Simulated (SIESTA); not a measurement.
Fe:

```
CELL_PARAMETERS angstrom
-1.44300 1.44300 1.44300
1.44300 -1.44300 1.44300
1.44300 1.44300 -1.44300
ATOMIC_POSITIONS crystal
Fe 0.00000 0.00000 0.00000
```

Program: SIESTA 5.4.2. Alike in all runs: spin collinear, ferromagnetic start; cell as given; k mesh 13 × 13 × 13; smearing fermi-dirac 0.05 eV; grid cutoff 800 Ry.

Task: Order these runs on this cell by their pressure, lowest first.
A. level LDA; potentials or basis PseudoDojo 0.4 standard (LDA files), DZP (energy shift 0.002 Ry); energy shift 0.002 Ry
B. level PBEsol; potentials or basis PseudoDojo 0.4 standard (PBEsol files), DZP (energy shift 0.003 Ry; two zetas on semicore shells); energy shift 0.003 Ry
C. level PBE; potentials or basis PseudoDojo 0.4 standard (PBE files), DZ (energy shift 0.01 Ry); energy shift 0.01 Ry
D. level PBE; potentials or basis SG15 1.2 (PBE files) or PseudoDojo by element, DZP (energy shift 0.002 Ry); energy shift 0.002 Ry

Result: C (-28.5 GPa), A (-25.0 GPa), B (-17.2 GPa), D (-5.6 GPa).

Caveats: the basis of atomic orbitals isn't converged, which shifts pressures, moduli and gaps; semicore shells carry a single zeta, which can move pressures by several GPa and volumes by a few percent (some runs); so large a pressure means that the cell lies far from this level's equilibrium, or that cutoff or potentials fall short (some runs); short orbitals over semicore shells can move pressures by several GPa (some runs); the basis has no polarisation orbitals (some runs); the pressure on the cell as given is tens of GPa (some runs).

Not every run made on this cell is shown here.

Wall time of the runs: PBE band structure (2 runs), 13 s to 1.7 min each; LDA band structure, 66 s; PBEsol single point, 4.1 min. They ran on one thread of various AMD EPYC and Arm Neoverse processors. Launch command of the longest: `siesta Fe.fdf > Fe.out 2>&1`. This isn't a like-for-like benchmark. The hosts were shared, so the times are rough.
